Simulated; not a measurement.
**InGaP2 under changes of volume**

One of the cells (23.615 Å³/atom); the others are scaled copies at fixed shape and fractional positions:

```
In Ga P
1.0
     2.02737    1.17050    6.63434
    -2.02737    1.17050    6.63434
     0.00000   -2.34101    6.63434
In Ga P
1 1 2
Direct
  0.49975 0.49975 0.49975
  0.99978 0.99978 0.99978
  0.37004 0.37004 0.37004
  0.88043 0.88043 0.88043
```

The cell comes from a database or a generator and needn't be the stable form of this composition.

| Property | Result |
| --- | --- |
| Program | unnamed code |
| Functional | PBEsol |
| Potentials or basis | built-in PAW |
| Cutoff | 420 eV (not typed: the program's choice for these potentials) |
| k mesh | 8 × 8 × 8 |
| Occupations | fermi-dirac, width 0.05 eV |
| Spin | no spin polarisation |

| volume (Å³/atom) | energy over the lowest point (meV/atom) | pressure (GPa) | gap on the mesh (eV) | largest force (eV/Å) |
| --- | --- | --- | --- | --- |
| 22.198 | 2.98 | 1.9 | 0.81 | 0.143 |
| 22.671 | 0.00 | 0.2 | 0.70 | 0.105 |
| 23.143 | 1.66 | -1.3 | 0.59 | 0.070 |
| 23.615 | 7.44 | -2.6 | 0.48 | 0.056 |
| 24.088 | 16.90 | -3.8 | 0.37 | 0.070 |
| 24.560 | ? | ? | ? | ? |
| 25.032 | 45.24 | -5.7 | 0.17 | 0.094 |

**Question.** What does the run at 24.560 Å³/atom give?

**Answer.** Energy over the lowest point 29.63 meV/atom; pressure -4.8 GPa; gap on the mesh 0.27 eV; largest force 0.083 eV/Å.

Worked out: A Birch-Murnaghan fit of order 3 (a polynomial in V^(-2/3)) to the other rows has its minimum at 22.73 Å³/atom with B0 = V·E''(V) = 74 GPa and B' = 4.6 at fixed shape and positions, which overstates the stiffness. It gives 29.62 meV/atom at 24.560 Å³/atom, against the run's 29.63, and -dE/dV = -4.8 GPa, against -4.8. A straight line through the other rows of the gap, of slope -5.35 eV per unit of ln V (its deformation potential), gives 0.27 eV, against the run's 0.27.

Energies are extrapolated to zero smearing.

Caveats: spin-orbit coupling is left out, which moves the levels of the heavy elements; the PAW data sets come from PBE, with cores solved anew for the run's functional, which leaves a small shift of forces and pressure.

A mesh can miss the band edges.

Timing: 7 timed runs behind this (PBEsol single point; inputs of 4 atoms) took 12 to 19 s of wall time each (median 14 s), on one thread of Intel Xeon at 2.3 GHz. Launch command: `dft run input.yaml --threads 1 --pin off --max-ram 3584MiB --backend cpu --events-out ev --progress --plain --runs-dir out`. The hosts were shared, and the program was a development build.
